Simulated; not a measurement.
Computed with an electronic-structure code, DFT PBE, scalar-relativistic, plane waves, PAW.

Plane waves to 420 eV, a k mesh through Γ of 9×9×9 on the computed 4-atom cell and Gaussian smearing (0.02 eV); no spin polarisation.

Structure with the computed forces (eV/Å) in the last three columns:

```xyz
4
Lattice="1.9639 1.1339 6.7984 -1.9639 1.1339 6.7984 0.0000 -2.2677 6.7984" Properties=species:S:1:pos:R:3:forces:R:3 pbc="T T T" pressure_GPa=1.27
Ga    0.0000    0.0000   20.3967    0.0000    0.0000   -0.2200
Ga    0.0000    0.0000   10.0097    0.0000    0.0000    2.1090
P     0.0000    0.0000   12.7318    0.0000    0.0000    0.1290
As    0.0000    0.0000    2.7509    0.0000    0.0000   -2.0180
```

Stress tensor (GPa, compression positive):

```
 5.16  0.00  0.00
 0.00  5.16  0.00
 0.00  0.00 -6.53
```

Time and hardware: the PBE single point behind this (4 atoms in its input) took 10 s on one thread (processor not recorded). The program was a development build.
